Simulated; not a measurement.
## BiPd: how the free axis answers a strain

BiPd, P6_3/mmc, a = 4.255 Å, c = 5.643 Å. The structure is a COD entry; whether it is the stable form wasn't checked. The program: PBEsol, PAW, 420 eV, Γ-centred 12×12×10 mesh on 4 atoms, Gaussian smearing 0.10 eV; no spin polarisation. Series: biaxial strain in the a-b plane, c and atoms relaxed; x is the strain in per cent. y is the change of c in per cent of 5.643 Å.

| x (%) | y (%) |
| --- | --- |
| -4.5 | ? |
| -3.0 | 3.98 |
| -1.5 | 1.95 |
| 0.0 | 0.00 |
| 1.5 | -1.81 |
| 3.0 | -3.27 |
| 4.5 | -4.43 |

Fit y = c1 x + c2 x² to the other rows, say what c1 measures, and predict the missing y.

Least squares on the rows shown. y = −1.205 x + 0.04607 x². With no stress along c, c1 = −2C13/C33 = -1.205. With a term in x³ added, the coefficient of x becomes -1.256, 4 % more, which shows how far this figure hangs on the form. At x = -4.5 the fit asked for gives 6.36 %. The run gave 6.35 %, so the fit is 0.01 % too high, within the rms miss on the fitted rows (0.07 %).

Spin–orbit coupling is left out, which can shift energies with elements as heavy as these.

Wall times with 4 atoms in the input, where recorded: PBEsol single point, 20 s; PBEsol cell relaxation (6 runs), 1.7 to 2.1 min each. They ran on one thread of Arm Neoverse V1. The times give a sense of scale, and aren't a controlled comparison. The hosts were shared, so the times are rough. The program was a development build.
